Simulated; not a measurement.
Crystal: HgS.

```
CELL_PARAMETERS angstrom
0.00000 2.92585 2.92585
2.92585 0.00000 2.92585
2.92585 2.92585 0.00000
ATOMIC_POSITIONS crystal
Hg 0.00000 0.00000 0.00000
S 0.75000 0.75000 0.75000
```

Measurements of this composition are mostly on another form, of space group No. 152.

| Property | Result |
| --- | --- |
| Program | unnamed code |
| Task | relaxation of cell and atoms |
| Functional | RPBE |
| Potentials or basis | built-in PAW |
| Cutoff | 420 eV (not typed: the program's choice for these potentials) |
| k mesh | 8 × 8 × 8 |
| Occupations | fermi-dirac, width 0.05 eV |
| Spin | no spin polarisation |

At the start: volume 25.05 Å³/atom.

Q: Where does the relaxation end?

A: It ends after 5 steps and the volume is 28.07 Å³/atom (+12.1 %); space group F-43m (No. 216, to 0.05 Å).

The path:
```tsv
step	energy change (eV)	largest force (eV/Å)	volume (Å³)
1	0.0000	0.0000	50.09
2	-0.1078	0.0000	55.66
3	-0.1082	0.0000	56.05
4	-0.1082	0.0000	56.14
5	-0.1092	0.0000	56.14
```

Final structure:
```xyz
2
Lattice="0.0000 3.0392 3.0392 3.0392 0.0000 3.0392 3.0392 3.0392 0.0000" Properties=species:S:1:pos:R:3 pbc="T T T"
Hg    0.0000    0.0000    0.0000
S     4.5587    4.5587    4.5587
```

Caveat: the plane-wave basis is chosen anew once the cell has moved, so the energies of steps on either side of that aren't comparable; the volume moved by +12 % from the deposited cell, more than functionals usually miss; the PAW data sets come from PBE, with cores solved anew for the run's functional, which leaves a small shift of forces and pressure.

Run time: the RPBE cell relaxation behind this (2 atoms in its input) needed 14 s of wall time on 2 threads of Intel Xeon at 2.5 GHz (Skylake/Cascade Lake), with a peak memory of 0.38 GiB. The command was `dft run input.yaml --threads 2 --pin off --max-ram 5632MiB --backend cpu --events-out ev --progress --plain --runs-dir out`. The host was shared with other jobs. The program was a development build.
